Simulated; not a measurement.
NbRh under changes of volume

One of the cells (15.383 Å³/atom); the others are scaled copies at fixed shape and fractional positions:

```
Rh Nb
1.0
     2.84200    0.00000    0.00000
     0.00000    2.84200    0.00000
     0.00000    0.00000    3.80900
Rh Nb
1 1
Direct
  0.50000 0.50000 0.50000
  0.00000 0.00000 0.00000
```

| Item | Value |
| --- | --- |
| Program | unnamed code |
| Functional | LDA |
| Potentials or basis | all-electron LAPW, scalar-relativistic |
| Cutoff | 247 eV (chosen from the basis error) |
| Basis error allowed | 0.001 eV/atom |
| k mesh | 9 × 9 × 7 |
| Occupations | fermi-dirac, width 0.05 eV |
| Spin | no spin polarisation |

| volume (Å³/atom) | energy over the lowest point (meV/atom) | pressure (GPa) |
| --- | --- | --- |
| 14.460 | 17.01 | 10.5 |
| 14.767 | ? | ? |
| 15.075 | 0.00 | -1.1 |
| 15.383 | 6.98 | -6.0 |
| 15.690 | 22.84 | -10.4 |
| 15.998 | 46.66 | -14.3 |
| 16.306 | 77.59 | -17.8 |

Q: What does the run at 14.767 Å³/atom give?

A: Energy over the lowest point 2.96 meV/atom; pressure 4.4 GPa.

Worked out: A Birch-Murnaghan fit of order 3 (a polynomial in V^(-2/3)) to the other rows has its minimum at 15.01 Å³/atom with B0 = V·E''(V) = 259 GPa and B' = 4.5 at fixed shape and positions, which overstates the stiffness. It gives 2.95 meV/atom at 14.767 Å³/atom, against the run's 2.96, and -dE/dV = 4.3 GPa, against 4.4.

Energies are extrapolated to zero smearing.

Cost: 7 timed runs behind this (LDA single point; inputs of 2 atoms) took 19 to 20 s of wall time each (median 20 s), on one thread of Arm Neoverse V2. Launch command: `dft run input.yaml --threads 1 --pin off --max-ram 3072MiB --backend cpu --events-out ev --progress --plain --runs-dir out`. The hosts were shared, so the times are rough. The program was a development build.
